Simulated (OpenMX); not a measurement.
ZrPbO3 in OpenMX: convergence with criterion

Input of the first run (criterion 1.0e-3); the others differ in this setting and in those tied to it:

Contents of ZrPbO3.dat:

```
System.CurrrentDirectory             ./
System.Name                          ZrPbO3
DATA.PATH                            ./DFT_DATA13
level.of.stdout                      1
level.of.fileout                     1
Species.Number                       3
<Definition.of.Atomic.Species
  Pb  Pb8.0-s3p2d2           Pb_CA13
  Zr  Zr7.0-s3p2d1           Zr_CA13
  O   O6.0-s2p2              O_CA13
Definition.of.Atomic.Species>

Atoms.Number                         5
Atoms.SpeciesAndCoordinates.Unit     AU
<Atoms.SpeciesAndCoordinates
    1  Pb    3.9563049297    3.9828067602    3.9676230884   7.000  7.000
    2  Zr   -0.0221511399   -0.0134020361    0.1089899711   6.000  6.000
    3  O     0.0138474451    4.0362637839    0.0224295204   3.000  3.000
    4  O    -0.0941483097   -0.0535206535    3.9639166500   3.000  3.000
    5  O     3.9664379826   -0.0424808754    0.0181822283   3.000  3.000
Atoms.SpeciesAndCoordinates>

Atoms.UnitVectors.Unit               AU
<Atoms.UnitVectors
     7.9537306469    0.0000000000    0.0000000000
     0.0000000000    7.9537306469    0.0000000000
     0.0000000000    0.0000000000    7.9537306469
Atoms.UnitVectors>

scf.XcType                           LDA
scf.SpinPolarization                 off
scf.ElectronicTemperature            580.226
scf.energycutoff                     500.0
scf.maxIter                          100
scf.EigenvalueSolver                 band
scf.Kgrid                            5 5 5
scf.Mixing.Type                      rmm-diisk
scf.Init.Mixing.Weight               0.05
scf.Min.Mixing.Weight                0.001
scf.Max.Mixing.Weight                0.3
scf.Mixing.History                   25
scf.Mixing.StartPulay                8
scf.criterion                        1.0e-3
scf.stress.tensor                    on
MD.Type                              nomd
```

Potentials or basis: OpenMX 2013 LDA set, Pb8.0-s3p2d2, Zr7.0-s3p2d1, O6.0-s2p2, grid cutoff 500 Ry.

Run with:

```bash
$ openmx ZrPbO3.dat -nt 1 > ZrPbO3.std
```

The cell isn't the ideal one: atoms moved at random, drawn with an rms of 0.05 Å.

The cell is a database's computed one.

Hardware: 1 thread of Intel(R) Xeon(R) 6975P-C (Granite Rapids), on a shared host.

```csv
criterion,"energy less the tightest run, at zero smearing (meV/atom)",SCF cycles,CPU time (s),peak memory (GiB)
1.0e-3,-0.02,13,150,1.5
1.0e-4,-0.02,13,140,1.5
1.0e-5,0.00,15,160,1.5
1.0e-6,0.00,16,170,1.5
1.0e-7,0.00,16,160,1.5
1.0e-8,0.00,16,150,1.5
1.0e-9,0.00,21,160,1.5
1.0e-10,0.00,21,160,1.5
```

Against the tightest run, the energy stays within 1 meV/atom from 1.0e-3 on. The tightest run that finished is the yardstick and may itself not be fully converged.

Caveat, for the tightest run too: spin-orbit coupling is left out, which as a rule narrows the gap of such compounds by several tenths of an eV; an odd mesh through Γ misses points on the zone boundary, where band edges often lie; the basis of atomic orbitals isn't converged, which shifts pressures, moduli and gaps.
